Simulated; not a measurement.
# AgAu: tuning lower state search

AgAu, a slab with vacuum:

```
CELL_PARAMETERS angstrom
2.91518 0.00000 0.00000
-1.45759 2.52462 0.00000
0.00000 0.00000 26.82660
ATOMIC_POSITIONS crystal
Au 0.33333 0.66667 0.27957
Ag 0.66667 0.33333 0.36774
Au 0.00000 0.00000 0.45591
Ag 0.33333 0.66667 0.54409
Au 0.66667 0.33333 0.63226
Ag 0.00000 0.00000 0.72043
```

- Program: an electronic-structure code
- Task: tuning run
- Functional: PBE
- Potentials or basis: built-in PAW
- Cutoff: 420 eV (not typed: the program's choice for these potentials)
- k mesh: 8 × 8 × 1
- Occupations: methfessel-paxton, width 0.1 eV
- Spin: no spin polarisation

These are the settings of the first run; the series varies lower state search, with any setting tied to it.

Hardware: 8 threads of Arm Neoverse N1.

| lower state search | energy less the last converged row (meV/atom) | SCF cycles | wall time (s) | peak memory (GiB) |
| --- | --- | --- | --- | --- |
| off | 0.00 | 11 | 6.6 | 1.1 |
| light | 0.00 | 11 | 6.6 | 1.1 |
| standard | 0.00 | 11 | 6.6 | 1.1 |
| full | 0.00 | 11 | 8.2 | 1.2 |

Fastest here: standard (6.6 s), level within noise with off, light; slowest of those that converged: full (8.2 s). These are single runs, one after another on one machine, so differences under about a fifth mean little.

Spin-orbit coupling is left out, which matters for the levels of Au.
